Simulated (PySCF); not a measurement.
# doublet C3H6O+ at 6 levels

Aim: a comparison of 6 runs (U-revPBE/cc-pVDZ, UBHLYP/cc-pVDZ, UCAM-B3LYP/cc-pVDZ, UM06-L/cc-pVDZ, USVWN5/cc-pVDZ, UCCSD(T)/cc-pVDZ) of doublet C3H6O+. 

The results are computed with PySCF 2.14.0.

1 further run of the same task is left out (set aside as unsound or not needed).

**What is known from experiment.**

Propanal, $\mathrm{C_3H_6O}$: measurements on the syn conformer, with gauche for comparison

Millimetre and submillimetre spectroscopy of commercial propanal vapour at about 2 Pa gives the rotational constants of both conformers. For syn, the lower in energy, the vibrational ground state has $A = 16669.62642 \pm 0.00015$, $B = 5893.503711 \pm 0.000049$ and $C = 4598.982111 \pm 0.000048$ MHz, in Watson's A reduction and with one-standard-deviation uncertainties [1]. For gauche, the constants are $A = 26250.664 \pm 0.015$, $B = 4314.9205 \pm 0.0012$ and $C = 4148.0185 \pm 0.0012$ MHz; these are means over the two ground-state substates, fitted in the S reduction [1]. Zero-point motion separates all these constants from those of a static equilibrium geometry by far more than the fit uncertainties, typically by something of the order of 1%.

Stark-effect measurements, quoted from earlier work, give syn dipole components of 1.71 D along the $a$ axis and 1.85 D along $b$; the $c$ component vanishes by the $C_S$ symmetry [1]. The $a$ component of gauche, also an earlier result, is $2.645 \pm 0.005$ D [1]. Each component refers to the principal axes of its own conformer, so the two $a$ values are not rival measurements of one quantity.

Far-infrared spectroscopy, again earlier work, places the first excited aldehyde torsion of syn $135.1\ \mathrm{cm^{-1}}$ above the ground state, and the first excited methyl torsion at $219.9\ \mathrm{cm^{-1}}$ [1]. The methyl-torsion assignments of syn and gauche were interchanged between one earlier study and another [1].

Reflection-absorption infrared spectroscopy of propanal ice exposed to hydrogen atoms at 10 K, followed through an annealing series, shows a band at $860\ \mathrm{cm^{-1}}$ assigned to the $\mathrm{CH_3}$ rocking mode of propanal [2]. This value belongs to the condensed phase, not to the free molecule.

Sources

[1] "Millimeter and Submillimeter Wave Spectroscopy of Propanal" (2017, arXiv:1707.02148)
[2] "Formation of interstellar propanal and 1-propanol ice: a pathway involving solid-state CO hydrogenation" (2019, arXiv:1905.07801)

The runs below aren't set against these values.

## Step 1: The molecule

C3H6O+: 10 atoms, total charge +1, spin state doublet. SMILES of the parent species: `CCC=O`. The shape is that of a PBE0-D4/def2-TZVP optimisation. That shape belongs to the parent species and isn't relaxed for this state.

Bond lengths: C1–C2 1.524 Å, C2–C3 1.499 Å, C3–O4 1.200 Å, C1–H5 1.091 Å, C1–H6 1.093 Å, C1–H7 1.092 Å, C2–H8 1.091 Å, C2–H9 1.098 Å, C3–H10 1.115 Å. Some angles: C1–C2–C3 111.5°, C2–C3–O4 125.2°, C1–C2–H8 112.1°, C1–C2–H9 109.4°, C3–C2–H8 108.7°, C3–C2–H9 106.9°, C2–C1–H5 110.8°, C2–C1–H6 111.3°, C2–C1–H7 111.1°, C2–C3–H10 114.5°.

## Step 2: The energy at U-revPBE/cc-pVDZ (run 1)

job.py reads:

```python
from pyscf import gto, dft

mol = gto.M(
    atom='''
C     -0.707700     0.551310     0.734520
C      0.009990    -0.611320     0.059310
C      0.904630    -0.138160    -1.046290
O      0.876860    -0.536860    -2.177460
H     -1.291210     0.203260     1.587990
H      0.002580     1.297550     1.100060
H     -1.389300     1.048470     0.041120
H     -0.687970    -1.346680    -0.344940
H      0.650120    -1.119310     0.792320
H      1.632020     0.651720    -0.746620
''',
    charge=1,
    verbose=3,
    spin=1,
    basis='cc-pvdz',
    max_memory=1860,
)

myscf = dft.UKS(mol, xc='revpbe')
myscf.grids.level = 5
myscf.conv_tol = 1e-10
myscf.kernel()
if not myscf.converged:
    myscf = myscf.newton().run(myscf.mo_coeff, myscf.mo_occ)

etot = myscf.e_tot
print(f'total energy: {etot:.8f} hartree')
```

The run is started by

```
$ OMP_NUM_THREADS=1 python job.py
```

Output:

```text
converged SCF energy = -192.747520081419  <S^2> = 0.75351604  2S+1 = 2.003513
total energy: -192.74752008 hartree
```

Wall time 43 s (1 thread of Arm Neoverse V2, shared host); peak memory 0.44 GiB.

## Step 3: The energy at UBHLYP/cc-pVDZ (run 2)

input.py reads:

```python
from pyscf import gto, dft

mol = gto.Mole()
mol.atom = [
    ('C', (-0.707700, 0.551310, 0.734520)),
    ('C', (0.009990, -0.611320, 0.059310)),
    ('C', (0.904630, -0.138160, -1.046290)),
    ('O', (0.876860, -0.536860, -2.177460)),
    ('H', (-1.291210, 0.203260, 1.587990)),
    ('H', (0.002580, 1.297550, 1.100060)),
    ('H', (-1.389300, 1.048470, 0.041120)),
    ('H', (-0.687970, -1.346680, -0.344940)),
    ('H', (0.650120, -1.119310, 0.792320)),
    ('H', (1.632020, 0.651720, -0.746620)),
]
mol.charge = 1
mol.spin = 1
mol.basis = 'cc-pvdz'
mol.verbose = 3
mol.max_memory = 1860
mol.build()

myscf = dft.UKS(mol, xc='bhandhlyp')
myscf.grids.level = 5
myscf.conv_tol = 1e-10
myscf.kernel()
if not myscf.converged:
    myscf = myscf.newton().run(myscf.mo_coeff, myscf.mo_occ)

energy = myscf.e_tot
print(f'total energy: {energy:.8f} hartree')
```

The run is started by

```
$ OMP_NUM_THREADS=1 python input.py
```

Output:

```text
converged SCF energy = -192.680415333283  <S^2> = 0.76208667  2S+1 = 2.0120504
total energy: -192.68041533 hartree
```

Run time: 42 s. Hardware: 1 thread of Arm Neoverse V2, shared host; peak memory 0.44 GiB.

Runs 3 to 4 aren't shown in full; the table further down has their settings and results.

## Step 4: The energy at USVWN5/cc-pVDZ (run 5)

job.py reads:

```python
from pyscf import gto, dft

molecule = gto.M(
    atom='''
C     -1.337359     1.041825     1.388042
C      0.018878    -1.155227     0.112080
C      1.709503    -0.261085    -1.977202
O      1.657025    -1.014518    -4.114803
H     -2.440033     0.384106     3.000866
H      0.004875     2.452014     2.078812
H     -2.625397     1.981321     0.077706
H     -1.300075    -2.544856    -0.651842
H      1.228549    -2.115189     1.497268
H      3.084071     1.231572    -1.410907
''',
    unit='bohr',
    basis='cc-pvdz',
    max_memory=1860,
    verbose=3,
    charge=1,
    spin=1,
)

myscf = dft.UKS(molecule, xc='svwn')
myscf.grids.level = 5
myscf.conv_tol = 1e-10
myscf.kernel()
if not myscf.converged:
    myscf = myscf.newton().run(myscf.mo_coeff, myscf.mo_occ)

e_final = myscf.e_tot
print('E(%s) = %.9f' % ('SVWN5', e_final))
```

The run is started by

```
$ OMP_NUM_THREADS=1 python job.py
```

Output:

```text
converged SCF energy = -191.133242876908  <S^2> = 0.75258406  2S+1 = 2.0025824
E(SVWN5) = -191.133242877
```

It took 26 s on 1 thread of Arm Neoverse V2, shared host; peak memory 0.3 GiB.

## Step 5: The energy at UCCSD(T)/cc-pVDZ (run 6)

geometry.xyz reads:

```xyz
10
C3H6O
C     -0.707700     0.551310     0.734520
C      0.009990    -0.611320     0.059310
C      0.904630    -0.138160    -1.046290
O      0.876860    -0.536860    -2.177460
H     -1.291210     0.203260     1.587990
H      0.002580     1.297550     1.100060
H     -1.389300     1.048470     0.041120
H     -0.687970    -1.346680    -0.344940
H      0.650120    -1.119310     0.792320
H      1.632020     0.651720    -0.746620
```

calc.py reads:

```python
from pyscf import gto, scf, cc

mol = gto.M(
    atom='geometry.xyz',
    max_memory=1860,
    spin=1,
    basis='cc-pvdz',
    charge=1,
    verbose=4,
)

mf = scf.UHF(mol)
mf.conv_tol = 1e-10
mf.kernel()
if not mf.converged:
    mf = mf.newton().run(mf.mo_coeff, mf.mo_occ)

mycc = cc.CCSD(mf, frozen=4)
mycc.kernel()
e_t = mycc.ccsd_t()
energy = mycc.e_tot + e_t
print('E(%s) = %.9f' % ('CCSD(T)', energy))
```

The run is started by

```
$ OMP_NUM_THREADS=1 python calc.py
```

Output:

```text
PySCF version 2.14.0

[... 126 lines left out ...]
converged SCF energy = -191.649040451591  <S^2> = 0.77713435  2S+1 = 2.0269527
[... 12 lines left out ...]
Init t2, MP2 energy = -0.545201546238095
[... 20 lines left out ...]
UCCSD converged
[... 2 lines left out ...]
E(CCSD(T)) = -192.271104713
```

It took 3.3 min on 1 thread of Arm Neoverse V2, shared host; peak memory 2 GiB.

## Step 6: All runs side by side

| run | level | integration grid | frozen core orbitals | energy (Eh) | HOMO energy (eV) | LUMO energy (eV) | ⟨S²⟩ | wall time |
| --- | --- | --- | --- | --- | --- | --- | --- | --- |
| 1 | U-revPBE/cc-pVDZ | 5 | – | -192.747520 | -14.39 | -13.22 | 0.754 | 43 s |
| 2 | UBHLYP/cc-pVDZ | 5 | – | -192.680415 | -17.11 | -10.62 | 0.762 | 42 s |
| 3 | UCAM-B3LYP/cc-pVDZ | 5 | – | -192.690006 | -17.17 | -11.03 | 0.758 | 53 s |
| 4 | UM06-L/cc-pVDZ | 5 | – | -192.775563 | -14.64 | -13.21 | 0.756 | 97 s |
| 5 | USVWN5/cc-pVDZ | 5 | – | -191.133243 | -14.43 | -13.50 | 0.753 | 26 s |
| 6 | UCCSD(T)/cc-pVDZ | – | 4 | -192.271105 | -19.27 | -6.04 | 0.777 | 3.3 min |

## Step 7: Outcome

```
                                                         quantity          value
                                              run 6: total energy  -192.27110 Eh
run 6: HOMO energy (Hartree–Fock orbitals) (highest over α and β)      -19.27 eV
 run 6: LUMO energy (Hartree–Fock orbitals) (lowest over α and β)       -6.04 eV
               run 6: correlation energy (4 core orbitals frozen)     -622.1 mEh
                                            run 6: (T) correction     -19.13 mEh
                         run 6: ⟨S²⟩ of the reference determinant          0.777
                                             run 6: T1 diagnostic          0.031
```

Totals of different functionals can't be ranked against each other. All runs together took 7.7 min, the longest 3.3 min.
